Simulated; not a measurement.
# Te2Pd (Merenskyite) (P-3m1): notebook

Aim: see how the results for Te2Pd (Merenskyite) move with the level of theory and the settings. Levels: PBE, revPBE+D3(BJ), revPBE+D4. Tasks: single point, relaxation of cell and atoms.

All numbers are computed with an electronic-structure code; they aren't measurements. Logs are shortened: lines on timing, memory, paths and dates and some standing lists are left out, and cuts for length are marked.

## (1) The crystal as given

It takes space group P-3m1 (No. 164, trigonal). Conventional cell: a = 4.037 Å, b = 4.037 Å, c = 5.126 Å, α = 90.00°, β = 90.00°, γ = 120.00°. Around Te (site symmetry 3m) lie 3 Pd at 2.66 Å. Pd (site symmetry -3m) is surrounded by 6 Te at 2.66 Å.

## (2) Single point, PBE

File input.yaml:

```yaml
crystal:
  lattice:
    - [4.0365, 0.0, 0.0]
    - [-2.01825, 3.4957115424, 0.0]
    - [0.0, 0.0, 5.1262]
  atoms:
    - { symbol: Te, position: [0.6666666667, 0.3333333333, 0.75] }
    - { symbol: Te, position: [0.3333333333, 0.6666666667, 0.25] }
    - { symbol: Pd, position: [0.0, 0.0, 0.0] }
hamiltonian:
  xc: pbe
  pseudopotentials: { kind: paw }
kpoints:
  mp_grid: { grid: [8, 8, 5] }
scf:
  occupations: { method: gaussian, width: 0.012 }
output:
  forces: true
  stress: true
  eigenvalues: true
```

Potentials or basis: built-in PAW.

Launch:

```bash
$ dft run input.yaml --threads 2 --pin off --max-ram 5632MiB --backend cpu --events-out ev --progress --plain --runs-dir out
```

The program printed:

```text
Warning: RAYON_NUM_THREADS=2 ignored (pool sized by the plan → 2); use --threads N
Engine: dft, x86_64-unknown-linux-gnu
Pseudopotentials: kind: paw
Pseudopotential: Te, paw, valence charge 16, recommended cutoff 420 eV (normal), Te.paw
Pseudopotential: Pd, paw, valence charge 18, recommended cutoff 420 eV (normal), Pd.paw
Functional definition: PBE
  parameter kappa = 0.804
  parameter beta = 0.06672455060314922
  exchange = pbe_x(kappa = kappa, mu = beta*pi^2/3)
  correlation = pbe_c(beta = beta)
Crystal: 3 atoms, lattice volume = 72.333 Å³
Basis set: ecut = 420 eV, 1409 PW (Γ), exchange–correlation on 54×54×72 points (8 copies of the dense FFT grid, shifted against one another)
Bands: 30, of which v1, the nominal top of the filled ones, is band 25 counted from 1 (24 counted from 0)
Symmetry: 12 space group operations
Space group: P-3m1 (ITA 164), of the structure as read, at distance tolerance 4.2e-5 Å
k-points: 40 of 320
Non-local potential: Te, projectors of the file, l = 0: 2, l = 1: 2, l = 2: 2, l = 3: 2
Non-local potential: Pd, projectors of the file, l = 0: 2, l = 1: 2, l = 2: 2, l = 3: 1
PAW form: soft (Blöchl's): semilocal exchange-correlation on the pseudo side does not see the compensation charge
PAW one-centre angular grid: Te, 590 points (default); XC on 64 Gauss nodes
PAW one-centre angular grid: Pd, 590 points (default); XC on 64 Gauss nodes
Initial density: superposition of atomic densities (neutral atoms: chi_scale 0, normalization atom), corrected by the library's trained network
Initial wavefunctions: pseudopotential atomic-orbital guess
Functional: x = pbe(κ = 0.804, μ = 0.2195149727645171), c = pbe(β = 0.06672455060314922)
SCF iter   1: F=—  HF=-20933.618264 eV  |F-HF|=—  |Δ(HF+E_count)|=         —  Δρ=2.54e-3  dr2=6.99e-3  ethr=1.77e-3  ⟨swp⟩=6.9  Hψ=5371  notcnv=0
preconditioner: auto → LDOS  [metal: Δε(μ)=0.005 eV  Ē_g=8.989 eV  σ=0.012 eV  W_gap=0.21  n_scr=22 (ndim 8)  ℏωp=20.5 eV  f_vac=0.014  D(μ)=5.12/eV (n_scr^D=52)  β→1.0]
SCF iter   2: F=—  HF=-20933.618977 eV  |F-HF|=—  |Δ(HF+E_count)|=   7.13e-4  Δρ=1.29e-3  dr2=1.87e-3  ethr=1.40e-5  ⟨swp⟩=2.1  Hψ=2126  notcnv=0  defer=38
SCF iter   3: F=—  HF=-20933.618967 eV  |F-HF|=—  |Δ(HF+E_count)|=   1.09e-5  Δρ=7.63e-4  dr2=6.19e-4  ethr=3.74e-6  ⟨swp⟩=2.0  Hψ=1299  notcnv=0  defer=38
SCF iter   4: F=—  HF=-20933.618882 eV  |F-HF|=—  |Δ(HF+E_count)|=   8.43e-5  Δρ=2.05e-4  dr2=3.07e-5  ethr=1.24e-6  ⟨swp⟩=2.0  Hψ=1430  notcnv=0  defer=38
SCF iter   5: F=—  HF=-20933.618891 eV  |F-HF|=—  |Δ(HF+E_count)|=   8.83e-6  Δρ=8.53e-5  dr2=5.10e-6  ethr=6.15e-8  ⟨swp⟩=2.0  Hψ=2000  notcnv=0  defer=38
SCF iter   6: F=—  HF=-20933.618891 eV  |F-HF|=—  |Δ(HF+E_count)|=   5.38e-7  Δρ=3.73e-5  dr2=1.36e-6  ethr=1.02e-8  ⟨swp⟩=2.0  Hψ=2000  notcnv=0  defer=38
SCF iter   7: F=—  HF=-20933.618890 eV  |F-HF|=—  |Δ(HF+E_count)|=   2.11e-7  Δρ=9.39e-6  dr2=1.11e-7  ethr=2.72e-9  ⟨swp⟩=2.0  Hψ=2000  notcnv=0  defer=38
SCF iter   8: F=-20933.618890 eV  HF=-20933.618890 eV  |F-HF|=1.75e-9  |Δ(HF+E_count)|=   7.33e-9  Δρ=2.88e-6  dr2=6.11e-9  ethr=2.00e-10  ⟨swp⟩=8.1  Hψ=4739  notcnv=0
SCF 1 converged in 8 iterations: F = -20933.618890 eV  dr2 = 6.11e-9
SCF converged after 8 iterations
Free energy (F): -20933.618890 eV
Harris-Foulkes:  -20933.618890 eV  (|F-HF|=1.75e-9)
Internal energy: -20933.618554 eV  (E = F + TS)
E sigma→0 (E₀):  -20933.618722 eV
Entropy (-TS):   -0.000337 eV (-0.112 meV/atom)
Fermi energy:    13.183269 eV
--- Per-component energies (eV) ---
  E_band       = -680.121439
  E_kinetic    = 878.246574
  E_local      = -4850.776796  (includes V_loc(G=0)·N_el)
  E_nonlocal   = -404.180100
  E_hartree    = 2604.383651
  E_xc         = -419.295442
  E_vxc        = -422.736063  (∫ρ·V_xc dr)
  E_paw        = -13075.015193  (= ΣΔE_a)
  E_vpaw       = -1089.442454  (= ΣTr[D̂ρ^β])
  E_aug_tail   = -0.000127  (compensation charges beyond the density's cutoff)
  E_ewald      = -5666.981118
  E_smearing   = -0.000337  (= −TS)
  E_closure    = 0.000000  (closes the sum)
  Σ components = -20933.618890   (vs F -20933.618890, Δ=0.00e0)
--- Forces (eV/Å), atoms counted from 1 ---
  atom   1  Te    -0.00000000     0.00000000    -0.94363445
  atom   2  Te     0.00000000    -0.00000000     0.94363445
  atom   3  Pd    -0.00000000     0.00000000     0.00000000
  max |Σ_I F_I| component: 8.41e-30 eV/Å
--- Stress (GPa, compression-positive) ---
        7.300006      -0.000000       0.000000
        0.000000       7.300006       0.000000
        0.000000       0.000000       6.085326
  P = ⅓ Tr σ = 6.8951 GPa (68.951 kbar)
--- Band table (eV; the first three rows and the last of 40) ---
  k-point 0: bands = ["-72.2573", "-38.0404", "-38.0404", "-37.9085", "-24.2483", "-24.2483", "-24.2442", "-24.2391", "-24.2233", "-24.2233", "-24.2114", "-24.2114", "-24.2087", "-24.2087", "-0.5663", "2.8508", "6.8948", "7.6788", "7.6788", "9.4676", "9.4676", "10.7406", "12.9477", "12.9477", "13.9923", "13.9923", "14.9192", "16.1478", "18.4007", "19.4643"]
  k-point 1: bands = ["-72.2573", "-38.0404", "-38.0404", "-37.9085", "-24.2464", "-24.2464", "-24.2437", "-24.2395", "-24.2267", "-24.2267", "-24.2114", "-24.2114", "-24.2073", "-24.2073", "-0.3806", "2.2798", "7.5931", "7.7077", "7.7077", "9.4567", "9.4567", "10.8053", "12.6630", "12.6630", "14.0847", "14.3821", "14.3821", "16.4775", "18.8843", "19.1117"]
  k-point 2: bands = ["-72.2573", "-38.0404", "-38.0404", "-37.9085", "-24.2424", "-24.2411", "-24.2411", "-24.2407", "-24.2338", "-24.2338", "-24.2113", "-24.2113", "-24.2056", "-24.2056", "0.1111", "1.3234", "7.7558", "7.7558", "8.6969", "9.4409", "9.4409", "11.0992", "12.3478", "12.3478", "12.6300", "14.9155", "14.9155", "17.4232", "18.6136", "18.6136"]
  k-point 39: bands = ["-72.2572", "-38.0427", "-38.0420", "-37.9083", "-24.2458", "-24.2455", "-24.2418", "-24.2322", "-24.2306", "-24.2301", "-24.2099", "-24.2085", "-24.2083", "-24.2056", "1.5946", "1.7114", "7.1379", "7.4386", "8.3472", "8.9646", "9.3079", "9.6422", "9.8303", "10.4382", "10.7444", "14.9242", "15.4614", "19.3986", "19.7448", "20.7906"]
```

Wall time 8.7 s (2 threads of Intel Xeon at 2.50GHz (Skylake/Cascade Lake), shared host); peak memory 0.41 GiB.

What came out:

* Free energy: -20933.6189 eV
* Pressure: 6.9 GPa
* Largest force: 0.944 eV/Å
* Band gap on the k mesh: none (metal or under the smearing width)

Forces in eV/Å, atoms in the order of the input:
```
Te   0.000  0.000 -0.944
Te   0.000  0.000  0.944
Pd   0.000  0.000  0.000
```

Stress tensor (GPa, compression positive):
```
7.30 0.00 0.00
0.00 7.30 0.00
0.00 0.00 6.09
```

Caveat: the cell's inner coordinates are idealised or old, which leaves forces on the atoms. The run has no spin-orbit coupling, so splittings on Te are missing.

## (3) Relaxation of cell and atoms, revPBE+D3(BJ)

input.yaml: that of step 2 with these lines changed.

```diff
@@ -10,4 +10,5 @@
 hamiltonian:
-  xc: pbe
+  xc: revpbe
   pseudopotentials: { kind: paw }
+  dispersion: d3bj
 kpoints:
@@ -15,3 +16,3 @@
 scf:
-  occupations: { method: gaussian, width: 0.012 }
+  occupations: { method: fermi_dirac, width: 0.05 }
 output:
@@ -19,2 +20,5 @@
   stress: true
-  eigenvalues: true
+relax:
+  f_tol: 0.01
+  max_steps: 40
+  cell: { stress_tol: 0.05 }
```

Potentials or basis: built-in PAW.

Launch:

```bash
$ dft run input.yaml --threads 2 --pin off --max-ram 5632MiB --backend cpu --events-out ev --progress --plain --runs-dir out
```

It took 40 s on 2 threads of Intel Xeon at 2.50GHz (Skylake/Cascade Lake), shared host; peak memory 0.43 GiB.

The run converged. Its results:

- Free energy: -20954.8376 eV
- Relaxed volume: 23.21 Å³/atom
- Relaxed cell: a = 4.022 Å, b = 4.022 Å, c = 4.971 Å, α = 90.00°, β = 90.00°, γ = 120.00°
- Space group after relaxing (to 0.05 Å): P-3m1 (No. 164)
- Energy gained by relaxing: 48.7 meV/atom
- Ionic steps: 7
- Pressure after relaxing: 0.0 GPa

Step by step:
```csv
step,energy change (eV),largest force (eV/Å),volume (Å³)
1,0.0000,1.0673,72.33
2,-0.1030,0.5755,70.99
3,-0.1454,0.0214,70.19
4,-0.1469,0.0036,69.45
5,-0.1470,0.0006,69.63
6,-0.1470,0.0004,69.64
7,-0.1462,0.0004,69.64
```

Final structure:
```cif
data_structure
_symmetry_space_group_name_H-M 'P 1'
_symmetry_Int_Tables_number 1
_cell_length_a 4.0219
_cell_length_b 4.0219
_cell_length_c 4.9714
_cell_angle_alpha 90.000
_cell_angle_beta 90.000
_cell_angle_gamma 120.000
_cell_volume 69.64
loop_
_atom_site_label
_atom_site_type_symbol
_atom_site_fract_x
_atom_site_fract_y
_atom_site_fract_z
_atom_site_occupancy
Te1 Te 0.66667 0.33333 0.72275 1
Te2 Te 0.33333 0.66667 0.27725 1
Pd1 Pd 0.00000 0.00000 0.00000 1
```

Caveat: the plane-wave basis is chosen anew once the cell has moved, so the energies of steps on either side of that aren't comparable; the PAW data sets come from PBE, with cores solved anew for the run's functional, which leaves a small shift of forces and pressure. The run has no spin-orbit coupling, so splittings on Te are missing.

## (4) Relaxation of cell and atoms, revPBE+D4

input.yaml: that of step 3 with these lines changed.

```diff
@@ -12,3 +12,3 @@
   pseudopotentials: { kind: paw }
-  dispersion: d3bj
+  dispersion: d4
 kpoints:
```

Launch:

```bash
$ dft run input.yaml --threads 2 --pin off --max-ram 5632MiB --backend cpu --events-out ev --progress --plain --runs-dir out
```

Run time: 35 s. Hardware: 2 threads of Intel Xeon at 2.50GHz (Skylake/Cascade Lake), shared host; peak memory 0.43 GiB.

The run converged. Its results:

```yaml
Free_energy: -20954.3799 eV
Relaxed_volume: 23.64 Å³/atom
Relaxed_cell: a = 4.038 Å, b = 4.038 Å, c = 5.021 Å, α = 90.00°, β = 90.00°, γ = 120.00°
Space_group_after_relaxing_to_0.05_Å: P-3m1 (No. 164)
Energy_gained_by_relaxing: 41.0 meV/atom
Ionic_steps: 6
Pressure_after_relaxing: 0.0 GPa
```

The path:
```tsv
step	energy change (eV)	largest force (eV/Å)	volume (Å³)
1	0.0000	1.0524	72.33
2	-0.0689	0.6449	72.11
3	-0.1218	0.0421	71.51
4	-0.1234	0.0133	70.75
5	-0.1235	0.0010	70.91
6	-0.1231	0.0010	70.91
```

Final structure:
```
Te Pd
1.0
     4.03823    0.00000    0.00000
    -2.01912    3.49721    0.00000
     0.00000    0.00000    5.02076
Te Pd
2 1
Direct
  0.66667 0.33333 0.72519
  0.33333 0.66667 0.27481
  0.00000 0.00000 0.00000
```

Caveat: the plane-wave basis is chosen anew once the cell has moved, so the energies of steps on either side of that aren't comparable; the PAW data sets come from PBE, with cores solved anew for the run's functional, which leaves a small shift of forces and pressure.

## (5) Summary

| task | level | cell | smearing | pressure (GPa) | relaxed volume (Å³/atom) |
| --- | --- | --- | --- | --- | --- |
| single point | PBE | as given | gaussian 0.012 eV | 6.9 | - |
| relaxation of cell and atoms | revPBE+D3(BJ) | relaxed | fermi-dirac 0.05 eV | 0.0 | 23.21 |
| relaxation of cell and atoms | revPBE+D4 | relaxed | fermi-dirac 0.05 eV | 0.0 | 23.64 |

Alike in all rows: potentials or basis built-in PAW; no spin polarisation; k mesh 8 × 8 × 5; cutoff (eV) 420.

Caveats: the plane-wave basis is chosen anew once the cell has moved, so the energies of steps on either side of that aren't comparable (some runs); the PAW data sets come from PBE, with cores solved anew for the run's functional, which leaves a small shift of forces and pressure (some runs); the cell's inner coordinates are idealised or old, which leaves forces on the atoms (some runs).

Absolute energies hang on the potentials; compare differences alone.
